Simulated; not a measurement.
## FeS$_{2}$: predicting SCF behaviour

The cell (12 atoms) is FeS$_{2}$ as an experimental structure (space group Pa-3). Source: COD entry 1564890; it may be a high-temperature, high-pressure or metastable form.

```xyz
12
Lattice="5.4103 0.0000 0.0000 0.0000 5.4103 0.0000 0.0000 0.0000 5.4103" Properties=species:S:1:pos:R:3 pbc="T T T"
Fe    0.0000    0.0000    2.7051
Fe    2.7051    0.0000    0.0000
Fe    2.7051    2.7051    2.7051
Fe    0.0000    2.7051    0.0000
S     0.6233    2.0819    3.3284
S     2.0819    3.3284    0.6233
S     3.3284    0.6233    2.0819
S     4.7870    4.7870    4.7870
S     4.7870    3.3284    2.0819
S     3.3284    2.0819    4.7870
S     2.0819    4.7870    3.3284
S     0.6233    0.6233    0.6233
```

Site labels below count the atoms in this order, from 1.

Level of theory: development build ahead of 0.2.0, DFT, PBE, PAW, plane waves, scalar-relativistic.

| Item | Value |
| --- | --- |
| Plane-wave cutoff | 420 eV |
| k-point mesh | 4×4×4 (Γ-centred) |
| Occupations | Fermi–Dirac smearing, 0.05 eV |
| Valence electrons | 112 |
| Spin | collinear, starting moments Fe1 4.00, Fe2 4.00, Fe3 4.00, Fe4 4.00 μB |

The starting density is a sum of atomic densities. β is the mixing step of the charge; the magnetisation has a step of its own, which the program sets unless it is named.

Gaps of semilocal functionals run low against measured ones. Only one magnetic start was run, with no search, so the state need not be the lowest.

Default run: converged in 14 iterations, non-magnetic, a gap of 0.60 eV on the k-mesh. The search for lower states is off, and runs that name a mixer don't switch to direct minimisation.

Question: Outcome with fixed occupations (limit 70 iterations)?

Answer: Input refused. inconsistent input (scf.occupations.method, magnetization): a σ = 0 step fill (method: fixed, or a smearing width below the step floor) with no hard lock on the total moment puts the same N_el/2 bands in each spin channel, which gives a total moment of zero, but the starting moments sum to +16.0000 μB; [...]

Question: Outcome with Fermi–Dirac width 0.01 eV, no switch to direct minimisation (limit 70 iterations)?

Answer: Converged in 14 iterations: free energy unchanged, zero-width estimate unchanged, forces change by up to 0.001 eV/Å.

Question: Outcome with Broyden, β 0.4, magnetisation mixing 1.6 (limit 70 iterations)?

Answer: Converged in 19 iterations: the same free energy.

Question: Change to linear mixing, β 1.0, Kerker (limit 70 iterations). Does it converge, and to what?

Answer: Not converged after 70 iterations. The run falls into a cycle of 2 steps and the residual stays around 5e+03 eV: the energy estimate swings by 240 eV, as each step overshoots and the next one undoes it.

Question: Rank these settings by the iterations they needed, fewest first.
A. Broyden, β 0.4, magnetisation mixing 1.6
B. MSR1 mixing, preconditioner LDOS
C. default SCF settings

Answer: C (14), B (15), A (19).

Launched as:
```sh
dft run input.yaml --threads 2 --pin off --max-ram 5120MiB --backend cpu --events-out ev --progress --plain --runs-dir out
```

Machine: 2 threads of Arm Neoverse V2, with other jobs on the host.

Question: About how long does the default run take there, and how much memory does it need?

Answer: 13 s, 0.58 GiB (14 iterations, 11 k-points after symmetry).
